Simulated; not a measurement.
## TaGa3: levels along high-symmetry lines

```
CELL_PARAMETERS angstrom
-1.89800 1.89800 4.35200
1.89800 -1.89800 4.35200
1.89800 1.89800 -4.35200
ATOMIC_POSITIONS crystal
Ta 0.00000 0.00000 0.00000
Ga 0.75000 0.25000 0.50000
Ga 0.25000 0.75000 0.50000
Ga 0.50000 0.50000 0.00000
```

Atoms are numbered in the order listed.

The cell is COD entry 1522718, as deposited and not checked against the literature; nothing was relaxed.

Spin–orbit coupling is left out, though it moves levels of the heavy atoms by tenths of an eV or more.

Method: DFT, PBE, all-electron LAPW, scalar-relativistic.

Numerical set-up: a Γ-centred 14×14×14 k mesh, Fermi–Dirac smearing of 0.05 eV, basis error target 1 meV/atom, no spin polarisation.

Points in fractions of the reciprocal vectors of this cell: Γ (0, 0, 0), X (0, 0, 0.5), P (0.25, 0.25, 0.25), N (0, 0.5, 0), M (0.5, 0.5, -0.5), S (0.298, 0.702, -0.298), S0 (-0.298, 0.298, 0.298). The path joins them by straight lines in the order Γ–X–P–N–Γ–M–S–S0–Γ; legs that retrace an earlier one aren't tabulated. Energies are in eV from the Fermi level.

**Question.** Metal or insulator at this level of theory?

**Answer.** No gap opens: metallic or semimetallic.

**Question.** Tabulate bands 49 to 56, counted from the lowest band of the run, along the path.

**Answer.** 
```csv
k (1/Å),point,band 49,band 50,band 51,band 52,band 53,band 54,band 55,band 56
0.00,Γ,-3.83,-2.87,-2.53,-2.53,-0.45,0.51,1.32,1.32
0.17,,-3.98,-3.14,-2.96,-2.36,-0.50,0.30,1.49,1.77
0.33,,-4.26,-4.09,-3.17,-2.09,-1.89,1.59,1.86,2.07
0.50,,-4.71,-4.50,-3.38,-2.90,-1.99,1.88,2.01,2.14
0.67,,-5.07,-4.66,-3.54,-2.96,-2.11,0.60,2.16,2.23
0.84,,-5.74,-4.75,-3.63,-2.84,-2.31,-0.20,1.98,2.56
1.00,,-6.32,-4.78,-3.66,-3.48,-2.45,0.41,1.80,2.67
1.17,X,-6.41,-4.79,-3.88,-3.67,-2.51,1.50,1.73,1.76
1.22,,-6.41,-4.87,-3.79,-3.66,-2.53,1.49,1.73,1.78
1.27,,-6.43,-5.04,-3.62,-3.55,-2.58,1.49,1.73,1.85
1.33,,-6.45,-5.22,-3.56,-3.27,-2.66,1.44,1.65,1.73
1.38,,-6.47,-5.38,-3.47,-2.98,-2.76,1.12,1.53,1.73
1.43,,-6.50,-5.50,-3.37,-2.88,-2.71,0.77,1.52,1.73
1.48,,-6.53,-5.58,-3.26,-3.00,-2.52,0.51,1.52,1.73
1.53,P,-6.56,-5.60,-3.13,-3.13,-2.44,0.42,1.52,1.73
1.65,,-6.41,-5.13,-3.31,-3.14,-2.35,0.57,1.33,1.69
1.77,,-6.06,-4.38,-3.68,-3.13,-2.10,0.56,1.40,1.69
1.89,,-5.66,-4.37,-3.28,-3.08,-1.75,0.29,1.47,2.08
2.00,,-5.28,-4.79,-2.98,-2.47,-1.34,0.19,1.40,2.18
2.12,,-5.13,-4.98,-2.85,-1.89,-0.93,0.50,1.34,2.17
2.24,,-5.34,-4.79,-2.74,-1.66,-0.60,1.11,1.46,2.18
2.36,N,-5.42,-4.72,-2.69,-1.62,-0.47,1.20,2.05,2.17
2.49,,-5.41,-4.61,-2.63,-1.67,-0.63,0.95,2.22,2.24
2.62,,-5.35,-4.32,-2.44,-1.84,-0.98,0.53,1.87,2.65
2.75,,-5.16,-3.92,-2.20,-2.12,-1.27,0.21,1.70,2.82
2.87,,-4.72,-3.53,-2.47,-2.17,-1.19,0.15,1.65,2.28
3.00,,-4.11,-3.28,-2.73,-2.33,-0.68,0.40,1.02,2.34
3.13,,-3.81,-2.99,-2.73,-2.48,-0.01,-0.01,1.05,1.92
3.26,Γ,-3.83,-2.87,-2.53,-2.53,-0.45,0.51,1.32,1.32
3.36,,-3.41,-2.93,-2.51,-2.51,-0.32,0.51,1.29,1.29
3.47,,-3.08,-2.70,-2.45,-2.45,0.05,0.52,1.17,1.17
3.57,,-3.26,-2.35,-2.35,-2.06,0.53,0.58,0.97,0.97
3.67,,-3.42,-2.22,-2.22,-1.63,0.54,0.70,0.70,1.23
3.78,,-3.55,-2.08,-2.08,-1.44,0.43,0.43,0.54,1.96
3.88,,-3.63,-1.96,-1.96,-1.39,0.21,0.21,0.55,2.70
3.98,M,-3.65,-1.92,-1.92,-1.38,0.13,0.13,0.55,3.15
4.08,,-3.85,-2.11,-1.94,-1.07,0.05,0.13,0.55,3.04
4.18,,-4.39,-2.24,-2.02,-0.63,-0.18,0.12,0.56,2.58
4.27,,-5.13,-2.19,-2.14,-0.48,-0.24,0.10,0.63,1.94
4.37,,-5.93,-2.29,-2.07,-0.83,0.06,0.10,0.80,1.30
4.46,,-6.73,-2.44,-1.94,-1.17,-0.01,0.31,0.86,1.07
4.56,,-7.43,-2.57,-1.94,-1.49,-0.13,0.21,0.94,1.44
4.65,S,-7.61,-2.65,-2.17,-1.78,-0.31,0.25,1.18,1.90
4.77,,-7.20,-2.71,-2.67,-1.75,-0.40,0.51,1.35,2.07
4.88,,-6.46,-3.59,-2.68,-1.67,-0.45,0.93,1.65,2.09
4.99,,-5.65,-4.48,-2.69,-1.62,-0.47,1.17,2.05,2.07
5.10,,-5.65,-4.48,-2.69,-1.62,-0.47,1.17,2.05,2.07
5.22,,-6.46,-3.59,-2.68,-1.67,-0.45,0.93,1.65,2.09
5.33,,-7.20,-2.71,-2.67,-1.75,-0.40,0.51,1.35,2.07
5.44,S0,-7.61,-2.65,-2.17,-1.78,-0.31,0.25,1.18,1.90
5.58,,-6.91,-2.78,-2.65,-2.16,-0.66,0.73,1.35,2.26
5.72,,-5.99,-3.44,-2.49,-2.49,-1.10,1.08,1.47,1.85
5.86,,-5.07,-3.97,-2.76,-2.15,-1.55,0.64,1.68,2.24
6.00,,-4.76,-3.85,-2.98,-1.95,-1.64,0.34,1.66,2.66
6.15,,-4.69,-3.26,-3.08,-2.27,-0.96,0.45,1.12,2.37
6.29,,-3.99,-2.95,-2.88,-2.46,-0.15,0.11,0.96,2.10
6.43,Γ,-3.83,-2.87,-2.53,-2.53,-0.45,0.51,1.32,1.32
```

Time and hardware: the run behind this (4 atoms in its input) took 3.8 min on one thread of Intel Xeon Platinum 8488C (Sapphire Rapids), with a peak memory of 2 GiB. Launch command: `dft run input.yaml --threads 1 --pin off --max-ram 4096MiB --backend cpu --events-out ev --progress --plain --runs-dir out`. The host was shared with other jobs. The program was a development build.
